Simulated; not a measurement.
The system is YS.

```
CELL_PARAMETERS angstrom
0.00000 2.74365 2.74365
2.74365 0.00000 2.74365
2.74365 2.74365 0.00000
ATOMIC_POSITIONS crystal
Y 0.50000 0.50000 0.50000
S 0.00000 0.00000 0.00000
```

* Program: an electronic-structure code
* Task: relaxation of cell and atoms
* Functional: PBE
* Potentials or basis: built-in PAW
* Cutoff: 420 eV (not typed: the program's choice for these potentials)
* k mesh: 8 × 8 × 8
* Occupations: fermi-dirac, width 0.05 eV
* Spin: no spin polarisation

At the start: volume 20.65 Å³/atom.

**Question.** Where does the relaxation end?

**Answer.** It ends after 5 steps and the volume is 21.16 Å³/atom (+2.4 %); space group Fm-3m (No. 225, to 0.05 Å).

Step by step:
```csv
step,energy change (eV),largest force (eV/Å),volume (Å³)
1,0.0000,0.0000,41.31
2,-0.0003,0.0000,43.33
3,-0.0072,0.0000,42.35
4,-0.0072,0.0000,42.31
5,-0.0073,0.0000,42.31
```

Final structure:
```cif
data_structure
_symmetry_space_group_name_H-M 'P 1'
_symmetry_Int_Tables_number 1
_cell_length_a 3.9113
_cell_length_b 3.9113
_cell_length_c 3.9113
_cell_angle_alpha 60.000
_cell_angle_beta 60.000
_cell_angle_gamma 60.000
_cell_volume 42.31
loop_
_atom_site_label
_atom_site_type_symbol
_atom_site_fract_x
_atom_site_fract_y
_atom_site_fract_z
_atom_site_occupancy
Y1 Y 0.50000 0.50000 0.50000 1
S1 S 0.00000 0.00000 0.00000 1
```

Caveat: the plane-wave basis is chosen anew once the cell has moved, so the energies of steps on either side of that aren't comparable.

Time and hardware: the PBE cell relaxation behind this (2 atoms in its input) needed 4.4 s of wall time on 2 threads of Arm Neoverse V1, with a peak memory of 0.3 GiB. Command: `dft run input.yaml --threads 2 --pin off --max-ram 5632MiB --backend cpu --events-out ev --progress --plain --runs-dir out`. The host was shared, and the program was a development build.
